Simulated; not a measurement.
## NbSb2: pressure against volume

A database entry relaxed whole under r2SCAN (C2/m):

```xyz
6
Lattice="5.1447 -1.8382 -0.0061 5.1447 1.8382 -0.0061 -4.2045 0.0000 7.2735" Properties=species:S:1:pos:R:3 pbc="T T T"
Nb    7.4266    0.0000    2.2389
Nb   -1.3418    0.0000    5.0224
Sb    1.3828    0.0000    0.2579
Sb    4.7021    0.0000    7.0034
Sb    4.4849    0.0000    2.8344
Sb    1.6000    0.0000    4.4268
```

The cell was scaled uniformly, its shape held, and the atoms relaxed at each volume with plane-wave PAW DFT (r2SCAN, 500 eV, 8×8×4 Γ-centred mesh, fermi-dirac occupations of width 0.100 eV; no spin, no spin-orbit coupling). One row is withheld.

| volume (Å³/atom) | energy over the lowest (meV/atom) | pressure (GPa) |
| --- | --- | --- |
| 21.538 | 29.8 | 7.38 |
| 21.996 | ? | ? |
| 22.454 | 3.1 | 2.20 |
| 22.913 | 0.0 | 0.03 |
| 23.371 | 2.8 | -1.92 |
| 23.829 | 10.9 | -3.65 |
| 24.287 | 23.7 | -5.18 |

Problem. Fit the pressures of the other rows to the third-order Birch-Murnaghan form.

Solution. With f = [(V₀/V)^(2/3) − 1]/2 and P = 3B₀f(1 + 2f)^(5/2)[1 + 3(B₀′ − 4)f/2], least squares gives V₀ = 22.92 Å³ an atom, B₀ = 102 GPa and B₀′ = 4.8; the rows miss the fit by less than 0.01 GPa. The slope of the energies differs from these pressures by less than 0.05 GPa.

Problem. What does the withheld row hold?

Solution. The fit gives 4.64 GPa at 21.996 Å³; the run gave 4.64 GPa and 12.7 meV an atom.

Caveats: the shape of the cell was held, so B₀ is an upper bound where the axes differ in stiffness; 0 K, fixed nuclei; the symmetry was kept, and this need not be the phase that is stable at 0 K; one mesh for all volumes; pressure is positive in compression.

Run times: 8 timed runs behind this (inputs of 6 atoms) took 83 s to 2.5 min of wall time each (median 2.1 min), on 2 threads of Intel Xeon Platinum 8488C (Sapphire Rapids). Launch command: `dft run input.yaml --threads 2 --pin off --max-ram 5632MiB --backend cpu --events-out ev --progress --plain --runs-dir out`. The hosts were shared, so the times are rough. The program was a development build.
